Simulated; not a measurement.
Input and command of a calculation (plane waves; scalar-relativistic PAW potentials unless the input names others):

```yaml
crystal:
  lattice:
    - [-2.9936678285, 2.9936678285, 1.6323514412]
    - [2.9936678285, -2.9936678285, 1.6323514412]
    - [2.9936678285, 2.9936678285, -1.6323514412]
  atoms:
    - { symbol: Sn, position: [0.75, 0.25, 0.5] }
    - { symbol: Sn, position: [0.0, 0.0, 0.0] }
basis:
  ecutwfc: 420
kpoints:
  mp_grid: { grid: [14, 14, 14] }
hamiltonian:
  xc: pbe
  hubbard: { sites: [{ species: Sn, l: f, u_eff: 30.0 }] }
scf:
  occupations: { method: gaussian, width: 0.1 }
  max_iter: 75
output:
  forces: true
  eigenvalues: true
  stress: true
```

```bash
dft run input.yaml --threads 1 --pin off --max-ram 2560MiB --backend cpu --events-out ev --progress --plain --runs-dir out
```

Q: Will this input run?

A: The program refuses it, because of a U on a shell that isn't there (hamiltonian.hubbard: not typed → {"sites": [{"species": "Sn", "l": "f", "u_eff": 30.0}]}). Without that key it is accepted.

Abridged log:
```
Error: inconsistent input (hamiltonian.hubbard.sites[].l, hamiltonian.hubbard.sites[].shell): the file of Sn doesn't list 4f, and it can't be added: PBE doesn't bind the shell 4f of the free atom, whose level lies at +1.05 eV. Type an atom or ion with it (hamiltonian.pseudopotentials.projection_atoms), take another file or name another shell
```